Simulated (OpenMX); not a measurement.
## SiO2 under changes of volume

One of the cells (13.656 Å³/atom); the others are scaled copies at fixed shape and fractional positions:

```
Si O
1.0
     5.06109    0.00000    0.00000
    -2.53054    4.38303    0.00000
     0.00000    0.00000    5.54050
Si O
3 6
Direct
  0.50000 0.00000 0.00000
  0.50000 0.50000 0.33333
  0.00000 0.50000 0.66667
  0.41726 0.20863 0.16667
  0.79137 0.20863 0.83333
  0.20863 0.41726 0.50000
  0.58274 0.79137 0.16667
  0.20863 0.79137 0.83333
  0.79137 0.58274 0.50000
```

The cell comes from a database or a generator and needn't be the stable form of this composition.

```yaml
Program: OpenMX 3.8.5
Functional: PBE
Potentials_or_basis: OpenMX 2013 PBE set, Si7.0-s2p1d1, O6.0-s2p2, fixed grid of 54 × 54 × 64 points
k_mesh: 7 × 7 × 5
Occupations: fermi-dirac, width 0.05 eV
Spin: no spin polarisation
```

```tsv
volume (Å³/atom)	energy over the lowest point (meV/atom)	gap on the mesh (eV)	largest force (eV/Å)
12.837	107.48	6.56	0.825
13.110	70.83	6.40	0.627
13.383	42.65	6.23	0.442
13.656	22.15	6.06	0.276
13.929	8.63	5.88	0.123
14.202	?	?	?
14.475	0.00	5.50	0.206
```

Task: What does the run at 14.202 Å³/atom give?

Result: Energy over the lowest point 1.44 meV/atom; gap on the mesh 5.69 eV; largest force 0.086 eV/Å.

Worked out: A Birch-Murnaghan fit of order 3 (a polynomial in V^(-2/3)) to the other rows has its minimum at 14.41 Å³/atom with B0 = V·E''(V) = 166 GPa and B' = 4.0 at fixed shape and positions, which overstates the stiffness. It gives 1.44 meV/atom at 14.202 Å³/atom, against the run's 1.44. A parabola through the other rows of the gap, of slope -9.84 eV per unit of ln V there, gives 5.69 eV, against the run's 5.69.

Energies are extrapolated to zero smearing.

Caveats: an odd mesh through Γ misses points on the zone boundary, where band edges often lie; the basis of atomic orbitals isn't converged, which shifts pressures, moduli and gaps.

Timing: 7 timed runs behind this (PBE single point; inputs of 9 atoms) needed 1.8 to 2.2 min of wall time each (median 2 min), on one thread of Arm Neoverse V1. Launch command: `openmx SiO2.dat -nt 1 > SiO2.std`. The hosts were shared, so the times are rough.
